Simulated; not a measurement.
## Energy ranking of KMgH3 structures

These are results of DFT PBE, scalar-relativistic, plane waves, PAW, not measurements. Settings: cutoff 420 eV, Γ-centred meshes no coarser than 0.19 Å⁻¹ for metals and 0.3 Å⁻¹ for insulators (2π included), Gaussian smearing.

Temperature and zero-point effects are left out. Larger cells and other orderings weren't all tried, so the list isn't exhaustive. No run is spin-polarised.

```
#                               started from         space group  atoms  V (Å³/atom)  ΔE (meV/atom)  gap on mesh (eV)
1                              database cell     Pm-3m (No. 221)      5         13.0              0              2.45
2             hexagonal perovskite (2H) type  P6_3/mmc (No. 194)     10         15.7             57              3.36
3                     ilmenite type, changed       R-3 (No. 148)     10         15.0             65              3.35
4  sites of a reported CeGa3Cu cell, changed      I4mm (No. 107)      5         19.0            133              2.56
```

The lowest structure: Space group Pm-3m (No. 221), cubic, a = 4.025 Å. K has 12 H at 2.85 Å; Mg has 6 H at 2.01 Å; H is coordinated by 2 Mg at 2.01 Å. Its energy against the elements is -0.260 eV/atom. Energies over the elements count from the lowest elemental structures computed at the same level (H₂ as a molecule), with no empirical corrections.

Space group Pm-3m (No. 221). a = 4.025 Å, b = 4.025 Å, c = 4.025 Å, α = 90.00°, β = 90.00°, γ = 90.00°
| atom | site | symmetry | x | y | z |
| --- | --- | --- | --- | --- | --- |
| K | 1a | m-3m | 0.0000 | 0.0000 | 0.0000 |
| Mg | 1b | m-3m | 0.5000 | 0.5000 | 0.5000 |
| H | 3c | 4/mm.m | 0.0000 | 0.5000 | 0.5000 |

The second: Space group P6_3/mmc (No. 194), hexagonal, a = 5.898 Å, c = 5.210 Å. K is coordinated by 6 H at 2.96 Å and 6 H at 3.23 Å (next Mg at 3.65 Å); Mg has 6 H at 1.98 Å and 2 Mg at 2.60 Å; H has 2 Mg at 1.98 Å.

Timing: 13 of the runs behind this needed 1.2 to 98 s of wall time each (median 16 s), on 1 to 4 threads of Arm Neoverse N1 or Intel Xeon Platinum 8488C (Sapphire Rapids), where recorded. For example: PBE relaxation (2 atoms), 9.1 s on one thread; PBE cell relaxation (9 runs, 2 to 10 atoms), 1.2 to 98 s each on 1 to 4 threads. Launch command of the longest: `dft run input.yaml --threads 1 --pin off --max-ram 2560MiB --backend cpu --events-out ev --progress --plain --runs-dir out`. Each time covers all that its run computed. Some hosts were shared, and the program was a development build.
